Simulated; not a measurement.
PbS with Te replacing S — gradients around a point defect

Defect: Te replacing S, neutral cell, 24 atoms; a supercell of PbS (space group Cmcm) built from a computed structure from the Materials Project (it need not be an observed phase), with all atoms left at the host's positions.

```cif
data_TePb12S11
_symmetry_space_group_name_H-M 'Amm2'
_symmetry_Int_Tables_number 38
_cell_length_a 8.5586
_cell_length_b 12.4797
_cell_length_c 11.9826
_cell_angle_alpha 90.000
_cell_angle_beta 90.000
_cell_angle_gamma 90.000
loop_
_atom_site_label
_atom_site_type_symbol
_atom_site_symmetry_multiplicity
_atom_site_Wyckoff_symbol
_atom_site_fract_x
_atom_site_fract_y
_atom_site_fract_z
Pb1 Pb 2 b 0.5000 0.5000 0.7028
Pb2 Pb 2 a 0.0000 0.5000 0.7028
Pb3 Pb 4 e 0.5000 0.6667 0.2028
Pb4 Pb 4 d 0.0000 0.6667 0.2028
Pb7 Pb 4 c 0.7500 0.5000 0.9639
Pb9 Pb 8 f 0.7500 0.6667 0.4639
Te Te 2 b 0.5000 0.5000 0.4785
S14 S 2 a 0.0000 0.5000 0.4785
S15 S 4 e 0.5000 0.6667 0.9785
S16 S 4 d 0.0000 0.6667 0.9785
S19 S 4 c 0.7500 0.5000 0.1881
S21 S 8 f 0.7500 0.6667 0.6881
```

One atom of each set is listed; the run and its k-mesh use a cell of 24 atoms with edges of 8.65, 11.98, 8.56 Å.

Computed with an electronic-structure code: DFT, PBE, plane waves and PAW, scalar-relativistic, 420 eV cutoff, Γ-centred 3×3×2 k-points, Fermi–Dirac smearing 0.01 eV.

V_zz is the principal component of the electric field gradient with the largest magnitude, η = (V_xx − V_yy)/V_zz and C_Q = eQV_zz/h.

Moments used: Q(33S) = -69.40 mb. A dash for C_Q marks nuclei without such a moment.

The last gradient column comes from a run on the pure host: its own cell of 4 atoms at the same lattice, PBE, 8×8×8 k-points, atoms as given. Small differences can come from the two k-meshes.

**Question.** What gradients do the nuclei at and around the defect feel?

**Answer.** The run is not spin-polarised.

| site | atoms alike | distance (Å) | to the next image (Å) | V_zz (10²¹ V/m²) | η | C_Q (MHz) | V_zz (η) in the pure host |
| --- | --- | --- | --- | --- | --- | --- | --- |
| Te | 1 | 0.00 | 8.56 | -2.20 | 0.72 | – | S -0.43 (0.86) |
| Pb1 | 1 | 2.69 | 7.06 | -46.9 | 0.04 | – | -23.2 (0.12) |
| Pb9 | 4 | 2.99 | 6.75 | 17.41 | 0.99 | – | -23.2 (0.12) |
| S21 | 4 | 3.90 | 5.83 | -0.46 | 0.81 | 0.779 | -0.43 (0.86) |
| Pb3 | 2 | 3.90 | 4.95 | -23.5 | 0.06 | – | -23.2 (0.12) |
| S19 | 2 | 4.09 | 7.06 | -0.51 | 0.51 | 0.854 | -0.43 (0.86) |
| S15 | 2 | 4.16 | 6.34 | 0.45 | 0.57 | -0.759 | -0.43 (0.86) |
| S14 | 1 | 4.28 | 4.28 | -0.63 | 0.82 | 1.05 | -0.43 (0.86) |
| Pb2 | 1 | 5.05 | 5.05 | -22.6 | 0.07 | – | -23.2 (0.12) |
| Pb4 | 2 | 5.79 | 5.79 | -23.4 | 0.09 | – | -23.2 (0.12) |
| S16 | 2 | 5.97 | 5.97 | -0.39 | 0.88 | 0.652 | -0.43 (0.86) |
| Pb7 | 2 | 6.20 | 6.53 | -21.8 | 0.08 | – | -23.2 (0.12) |

Against the pure host, among the host's own atoms, the gradient tensor moves most on Pb1 at 2.69 Å, by 23.7 along its most changed direction (V_zz from -23.2 to -46.9); on Pb7, the farthest listed (6.20 Å), it moves by 1.43. On Pb9 and S15 the largest value lies along another axis than in the host, so the two V_zz can't be compared directly.

The impurity has 5 Pb at 2.69–2.99 Å.

The defect repeats with the cell of 24 atoms, so it feels its images. S14, Pb2, Pb4, S16 and Pb7 lie about as near to a second image as to the first, so V_zz and η there (zeros too) aren't those beside a lone defect. Spin–orbit coupling is left out, which by the program's warning shifts gradients at and beside heavy atoms such as Pb by some per cent, and by up to a factor of two. The neighbours have not yet relaxed around the defect (largest force 2.5 eV/Å), and relaxing can change the values around it severalfold. Where η is near 1 the sign of V_zz means little.

Timing: of two timed runs behind this (inputs of 4 to 24 atoms), the shorter needed 25 s of wall time and the longer 1.9 min, on one thread of Arm Neoverse V2. Launch command: `dft run input.yaml --threads 1 --pin off --max-ram 3072MiB --backend cpu --events-out ev --progress --plain --runs-dir out`. The machines were shared, so the times are rough. The program was a development build.
